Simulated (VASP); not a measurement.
# PbI2 (P-3m1) in VASP: a series of runs

Aim: see how the results for PbI2 move with the level of theory and the settings. Levels: PBE, LDA. Tasks: electric field gradients.

All numbers are computed with VASP 6.6.1; they aren't measurements. Logs are shortened: lines on timing, memory, paths and dates and some standing lists are left out, and cuts for length are marked.

### Step 1. The cell of the first run

It takes space group P-3m1 (No. 164, trigonal). The conventional cell has a = 4.679 Å, b = 4.679 Å, c = 7.692 Å, α = 90.00°, β = 90.00°, γ = 120.00°. Pb (site symmetry -3m) has 6 I at 3.28 Å within 4.3 Å. Within 4.3 Å of I (site symmetry 3m) lie 3 Pb at 3.28 Å.

### Step 2. Electric field gradients, PBE

File INCAR:

```
ALGO = Normal ; EDIFF = 1E-8
ENCUT = 520 ; GGA = PE
ISIF = 2 ; ISMEAR = 0
LASPH = True ; LCHARG = False
LEFG = True ; LREAL = False
LWAVE = False ; NBANDS = 21
NELM = 100 ; PREC = Accurate
SIGMA = 0.01
```

File KPOINTS:

```
k-points
0
Gamma
  6 6 3
```

File POSCAR:

```
PbI2
1.0
    4.6793611723      0.0000000000      0.0000000000
   -2.3396805861      4.0524456487      0.0000000000
    0.0000000000      0.0000000000      7.6919649790
Pb I
1 2
Direct
    0.0000000000      0.0000000000      0.0000000000
    0.6666666667      0.3333333333      0.7588709190
    0.3333333333      0.6666666667      0.2411290810
```

Potentials or basis: VASP PAW PBE potentials, release 64 (Pb_d, I).

The run is started by

```
$ cat potpaw_PBE.64/Pb_d/POTCAR potpaw_PBE.64/I/POTCAR > POTCAR
$ mpirun -np 1 vasp_std > vasp.out
```

OUTCAR:

```text
EDIFF = 1E-8
   ENCUT = 520
   GGA = PE
   ISIF = 2
   ISMEAR = 0
   LASPH = True
   LREAL = False
   NELM = 100
   PREC = Accurate

 ion  position               nearest neighbor table
   1  0.000  0.000  0.000-   2 3.28   3 3.28   3 3.28   2 3.28   2 3.28   3 3.28
   2  0.667  0.333  0.759-   1 3.28   1 3.28   1 3.28
   3  0.333  0.667  0.241-   1 3.28   1 3.28   1 3.28

  LATTYP: Found a hexagonal cell.
 ALAT       =     4.6793611723
 C/A-ratio  =     1.6438066428

  Lattice vectors:

 A1 = (   4.6793611723,   0.0000000000,   0.0000000000)
 A2 = (  -2.3396805861,   4.0524456487,   0.0000000000)
 A3 = (   0.0000000000,   0.0000000000,   7.6919649790)

Analysis of symmetry for initial positions (statically):
=====================================================================
 Subroutine PRICEL returns:
 Original cell was already a primitive cell.

 Routine SETGRP: Setting up the symmetry group for a
 hexagonal supercell.

 Subroutine GETGRP returns: Found 12 space group operations
 (whereof 12 operations were pure point group operations)
 out of a pool of 24 trial point group operations.

The static configuration has the point symmetry D_3d.

Analysis of symmetry for dynamics (positions and initial velocities):
=====================================================================
 Subroutine PRICEL returns:
 Original cell was already a primitive cell.

 Routine SETGRP: Setting up the symmetry group for a
 hexagonal supercell.

 Subroutine GETGRP returns: Found 12 space group operations
 (whereof 12 operations were pure point group operations)
 out of a pool of 24 trial point group operations.

The dynamic configuration has the point symmetry D_3d.

 Subroutine INISYM returns: Found 12 space group operations
 (whereof 12 operations are pure point group operations),
 and found     1 'primitive' translations

----------------------------------------------------------------------------------------

                                     Primitive cell

  volume of cell :     145.8616

  direct lattice vectors                    reciprocal lattice vectors
     4.679361172  0.000000000  0.000000000     0.213704385  0.123382284  0.000000000
    -2.339680586  4.052445649  0.000000000     0.000000000  0.246764568  0.000000000
     0.000000000  0.000000000  7.691964979     0.000000000  0.000000000  0.130005792

  length of vectors
     4.679361172  4.679361172  7.691964979     0.246764568  0.246764568  0.130005792

  position of ions in fractional coordinates (direct lattice)
     0.000000000  0.000000000  0.000000000
     0.666666667  0.333333333  0.758870919
     0.333333333  0.666666667  0.241129081

  ion indices of the primitive-cell ions
   primitive index   ion index
                 1           1
                 2           2
                 3           3

----------------------------------------------------------------------------------------

 KPOINTS: k-points

Automatic generation of k-mesh.
 Grid dimensions read from file:
 generate k-points for:    6    6    3

 Generating k-lattice:

  Cartesian coordinates                     Fractional coordinates (reciprocal lattice)
     0.035617397  0.020563714  0.000000000     0.166666667 -0.000000000  0.000000000
     0.000000000  0.041127428  0.000000000     0.000000000  0.166666667  0.000000000
     0.000000000  0.000000000  0.043335264     0.000000000  0.000000000  0.333333333

  Length of vectors
     0.041127428  0.041127428  0.043335264

  Shift w.r.t. Gamma in fractional coordinates (k-lattice)
     0.000000000  0.000000000  0.000000000

 Subroutine IBZKPT returns following result:
 ===========================================

 Found     17 irreducible k-points:

 Following reciprocal coordinates:
            Coordinates               Weight
  0.000000  0.000000  0.000000      1.000000
  0.166667  0.000000  0.000000      6.000000
  0.333333  0.000000  0.000000      6.000000
  0.500000  0.000000  0.000000      3.000000
  0.166667  0.166667  0.000000      6.000000
  0.333333  0.166667  0.000000     12.000000
[... 9 lines left out ...]
 -0.166667  0.500000  0.333333     12.000000
  0.333333  0.333333  0.333333      4.000000
   k-points           NKPTS =     17   k-points in BZ     NKDIM =     17   number of bands    NBANDS=     21
   number of dos      NEDOS =    301   number of ions     NIONS =      3
   total plane-waves  NPLWV =  77760
   dimension x,y,z NGX =    36 NGY =   36 NGZ =   60
   dimension x,y,z NGXF=    72 NGYF=   72 NGZF=  120
   ions per type =               1   2
   NGX,Y,Z   is equivalent  to a cutoff of  12.79, 12.79, 12.97 a.u.
   NGXF,Y,Z  is equivalent  to a cutoff of  25.58, 25.58, 25.94 a.u.
 SYSTEM =  unknown system
   PREC   = accura    normal or accurate (medium, high low for compatibility)
   ISTART =      0    job   : 0-new  1-cont  2-samecut
   ICHARG =      2    charge: 1-file 2-atom 10-const
   ISPIN  =      1    spin polarized calculation?
   LNONCOLLINEAR =      F non collinear calculations
   LSORBIT =      F    spin-orbit coupling
   LASPH  =      T    aspherical Exc in radial PAW
   ENCUT  =  520.0 eV  38.22 Ry    6.18 a.u.   8.70  8.70 14.30*2*pi/ulx,y,z
   NELM   =    100;   NELMIN=  2; NELMDL= -5     # of ELM steps
   EDIFF  = 0.1E-07   stopping-criterion for ELM
   LREAL  =      F    real-space projection
   EDIFFG = 0.1E-06   stopping-criterion for IOM
   NSW    =      0    number of steps for IOM
   IBRION =     -1    ionic relax: 0-MD 1-quasi-New 2-CG
   NFREE  =      0    steps in history (QN), initial steepest desc. (CG)
   ISIF   =      2    stress and relaxation
   ISYM   =      2    0-nonsym 1-usesym 2-fastsym
   POTIM  = 0.5000    time-step for ionic-motion
   TEBEG  =    0.0;   TEEND  =   0.0 temperature during run
   PSTRESS=    0.0 pullay stress
   NELECT =      28.0000    total number of electrons
   NUPDOWN=      -1.0000    fix difference up-down
   EMIN   =  10.00;   EMAX   =-10.00  energy-range for DOS
   EFERMI =   0.00;   METHOD = LEGACY
   ISMEAR =     0;   SIGMA  =   0.01  broadening in eV -4-tet -1-fermi 0-gaus
   EFERMI_NEDOS =   21; number of points for ismear=-14 and -15
   IALGO  =     38    algorithm
   IMIX   =      4    mixing-type and parameters
     AMIX     =   0.40;   BMIX     =  1.00
     AMIX_MAG =   1.60;   BMIX_MAG =  1.00
  volume/ion in A,a.u.               =      48.62       328.11
  Fermi-wavevector in a.u.,A,eV,Ry     =   0.944381  1.784621 12.134425  0.891855
  Thomas-Fermi vector in A             =   2.072180
   LORBIT       =      0    0 simple, 1 ext, 2 COOP (PROOUT), +10 PAW based schemes
   GGA     = PE    functional components
   LHFCALC =     F    Hartree Fock is set to
   AEXX    =    0.0000 exact exchange contribution
   IVDW    =     0    specifies the selected vdW correction
   LEPSILON=     F    determine dielectric tensor
   LRPA    =     F    only Hartree local field effects (RPA)
 non-spin polarized calculation
 Gauss-broadening in eV      SIGMA  =   0.01
  energy-cutoff  :      520.00
  volume of cell :      145.86
 maximum number of plane-waves:      3959
 NGX is ok and might be reduce to    36
   NGX = 17   NGY = 17   NGZ = 29

 number of electron      28.0000000 magnetization

 Free energy of the ion-electron system (eV)
  ---------------------------------------------------
  ext. energy  EPLUGINS =         0.00000000
  ---------------------------------------------------
  free energy    TOTEN  =        -8.62111130 eV

  energy without entropy =       -8.62111130  energy(sigma->0) =       -8.62111130

 E-fermi :   1.2389     XC(G=0):  -7.4042

 val. band max:        1.1391029698   @ k =   0.1667   0.0000   0.3333
 cond. band min:       3.5884990039   @ k =   0.0000   0.0000   0.3333
 fundamental gap:      2.4493960341
 Fermi energy:         1.2388717261

 k-point     1 :       0.0000    0.0000    0.0000
  band No.  band energies     occupation
      1     -14.7801      2.00000
      2     -14.7801      2.00000
      3     -14.7752      2.00000
      4     -14.7664      2.00000
      5     -14.7664      2.00000
      6     -10.4951      2.00000
[... 13 lines left out ...]
     20       9.1057      0.00000
     21       9.1057      0.00000

 k-point     2 :       0.1667    0.0000    0.0000
  band No.  band energies     occupation
      1     -14.7874      2.00000
      2     -14.7784      2.00000
      3     -14.7731      2.00000
      4     -14.7671      2.00000
      5     -14.7647      2.00000
      6     -10.3926      2.00000
[... 13 lines left out ...]
     20       8.6793      0.00000
     21       9.3461      0.00000

 k-point     3 :       0.3333    0.0000    0.0000
  band No.  band energies     occupation
      1     -14.8026      2.00000
      2     -14.7772      2.00000
      3     -14.7722      2.00000
      4     -14.7648      2.00000
      5     -14.7590      2.00000
      6     -10.1475      2.00000
[... 13 lines left out ...]
     20       8.9034      0.00000
     21      10.1153      0.00000

 k-point     4 :       0.5000    0.0000    0.0000
  band No.  band energies     occupation
      1     -14.8102      2.00000
      2     -14.7773      2.00000
      3     -14.7729      2.00000
      4     -14.7625      2.00000
      5     -14.7555      2.00000
      6      -9.9740      2.00000
[... 13 lines left out ...]
     20       9.5598      0.00000
     21      10.6949      0.00000

 k-point     5 :       0.1667    0.1667    0.0000
  band No.  band energies     occupation
      1     -14.7963      2.00000
      2     -14.7798      2.00000
      3     -14.7703      2.00000
      4     -14.7677      2.00000
      5     -14.7606      2.00000
      6     -10.2171      2.00000
[... 13 lines left out ...]
     20       8.7627      0.00000
     21       9.7409      0.00000
[... 214 lines left out ...]
     20       8.6088      0.00000
     21       9.0513      0.00000

 k-point    15 :       0.3333    0.1667    0.3333
  band No.  band energies     occupation
      1     -14.8041      2.00000
      2     -14.7824      2.00000
      3     -14.7699      2.00000
      4     -14.7641      2.00000
      5     -14.7579      2.00000
      6      -9.9735      2.00000
[... 13 lines left out ...]
     20       9.1886      0.00000
     21       9.4892      0.00000

 k-point    16 :      -0.1667    0.5000    0.3333
  band No.  band energies     occupation
      1     -14.8041      2.00000
      2     -14.7824      2.00000
      3     -14.7699      2.00000
      4     -14.7641      2.00000
      5     -14.7579      2.00000
      6      -9.9746      2.00000
[... 13 lines left out ...]
     20       9.0795      0.00000
     21       9.3532      0.00000

 k-point    17 :       0.3333    0.3333    0.3333
  band No.  band energies     occupation
      1     -14.7946      2.00000
      2     -14.7946      2.00000
      3     -14.7655      2.00000
      4     -14.7626      2.00000
      5     -14.7626      2.00000
      6      -9.8564      2.00000
[... 13 lines left out ...]
     20       8.7887      0.00000
     21       9.5748      0.00000

------------------------ aborting loop because EDIFF is reached ----------------------------------------

  FORCE on cell =-STRESS in cart. coord.  units (eV):
  Direction    XX          YY          ZZ          XY          YZ          ZX
  --------------------------------------------------------------------------------------
  -------------------------------------------------------------------------------------
  Total       -0.0126198     -0.0126198      0.0292442     -0.0000000      0.0000000     -0.0000000
  in kB       -0.1386187     -0.1386187      0.3212246     -0.0000000      0.0000000     -0.0000000
  external PRESSURE =       0.0146624 kB  Pullay stress =       0.0000000 kB

 VOLUME and BASIS-vectors are now :
 -----------------------------------------------------------------------------
  energy-cutoff  :      520.00
  volume of cell :      145.86
      direct lattice vectors                 reciprocal lattice vectors
     4.679361172  0.000000000  0.000000000     0.213704385  0.123382284  0.000000000
    -2.339680586  4.052445649  0.000000000     0.000000000  0.246764568  0.000000000
     0.000000000  0.000000000  7.691964979     0.000000000  0.000000000  0.130005792

 POSITION                                       TOTAL-FORCE (eV/Angst)
 -----------------------------------------------------------------------------------
      0.00000      0.00000      0.00000         0.000000      0.000000      0.000000
      2.33968      1.35082      5.83721        -0.000000      0.000000     -0.000606
     -0.00000      2.70163      1.85476        -0.000000      0.000000      0.000606
 -----------------------------------------------------------------------------------
    total drift:                               -0.000000     -0.000000      0.000000

  FREE ENERGIE OF THE ION-ELECTRON SYSTEM (eV)
  ---------------------------------------------------
  free  energy   TOTEN  =        -8.6211113044 eV

  energy  without entropy=       -8.6211113044  energy(sigma->0) =       -8.62111130

 Electric field gradients (V/A^2)
---------------------------------------------------------------------
 ion       V_xx      V_yy      V_zz      V_xy      V_xz      V_yz
---------------------------------------------------------------------
   1     -10.296   -10.295    20.591     0.001     0.000    -0.000
   2       5.172     5.172   -10.344     0.000     0.000    -0.000
   3       5.172     5.172   -10.344     0.000     0.000    -0.000
---------------------------------------------------------------------

 Electric field gradients after diagonalization (V/A^2)
 (convention: |V_zz| > |V_xx| > |V_yy|)
----------------------------------------------------------------------
 ion       V_xx      V_yy      V_zz     asymmetry (V_yy - V_xx)/ V_zz
----------------------------------------------------------------------
   1     -10.297   -10.295    20.591       0.000
   2       5.172     5.172   -10.344       0.000
   3       5.172     5.172   -10.344       0.000
----------------------------------------------------------------------

           NMR quadrupolar parameters

 Cq : quadrupolar parameter    Cq=e*Q*V_zz/h
 eta: asymmetry parameters     (V_yy - V_xx)/ V_zz
 Q  : nuclear electric quadrupole moment in mb (millibarn)
----------------------------------------------------------------------
 ion       Cq(MHz)       eta       Q (mb)
----------------------------------------------------------------------
   1       0.050       0.000       1.000
   2      -0.025       0.000       1.000
   3      -0.025       0.000       1.000
----------------------------------------------------------------------
```

Wall time 93 s (1 thread of Intel Xeon 8259CL, shared host); peak memory 0.28 GiB.

What came out:

```yaml
Free_energy: -8.6211 eV
Pressure: 0.0 GPa
Band_gap_on_the_k_mesh: 2.45 eV, indirect (least direct gap 2.62 eV)
```

Electric field gradients, principal values (V/Å²):
```tsv
atom	least	middle	greatest (by size)
1 Pb	-10.295	-10.297	20.591
2 I	5.172	5.172	-10.344
3 I	5.172	5.172	-10.344
```

Caveat: without QUAD_EFG the Cq values of the log hold for a quadrupole moment of 1 mb, not for the nuclei; spin-orbit coupling is left out, which moves the levels of the heavy elements; this functional lacks dispersion, which binds the layers, so the pressure and a relaxed spacing across them are unreliable. A k mesh can miss the band edges.

(Part 1 of 2 ends here.)
